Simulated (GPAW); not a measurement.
WO3 in GPAW: the effect of functional

WO3:

```
W O
1.0
     5.30310    0.00000    0.00000
     0.00000    5.30310    0.00000
     0.00000    0.00000    3.93480
W O
2 6
Cartesian
  0.0000 2.6515 0.2613
  2.6515 0.0000 3.6735
  0.0000 2.6515 1.9910
  2.6515 0.0000 1.9438
  1.3258 1.3258 0.0000
  3.9773 1.3258 0.0000
  3.9773 3.9773 0.0000
  1.3258 3.9773 0.0000
```

Alike in all runs:

```yaml
Program: GPAW 26.7.0
Task: band structure
Cutoff: 800 eV
Basis: pw
k_mesh: 4 × 4 × 5
Occupations: fermi-dirac, width 0.05 eV
Spin: no spin polarisation
```

| functional | potentials or basis | gap on the mesh (eV) | pressure (GPa) | largest force (eV/Å) |
| --- | --- | --- | --- | --- |
| LDA | the program's PAW data sets (release 1.2.1) made for this functional | ? | ? | ? |
| PBE | GPAW PAW data sets (gpaw-data 1.2.1) | 0.61 | 7.3 | 0.91 |
| PBEsol | PAW data sets generated in the run's folder for this functional | 0.52 | 1.4 | 0.53 |

Task: What does the run with functional LDA give?

Result: gap on the mesh 0.49 eV; pressure -5.1 GPa; largest force 0.06 eV/Å.

Caveats: spin-orbit coupling is left out, which moves the levels of the heavy elements; the cell was measured hot, at 1200 K.

Wall time of the runs with 8 atoms in the input: LDA band structure, 6.3 min; PBE band structure, 6.4 min; PBEsol band structure, 6.4 min. They ran on one thread of Arm Neoverse V2. This isn't a like-for-like benchmark. The hosts were shared with other jobs.
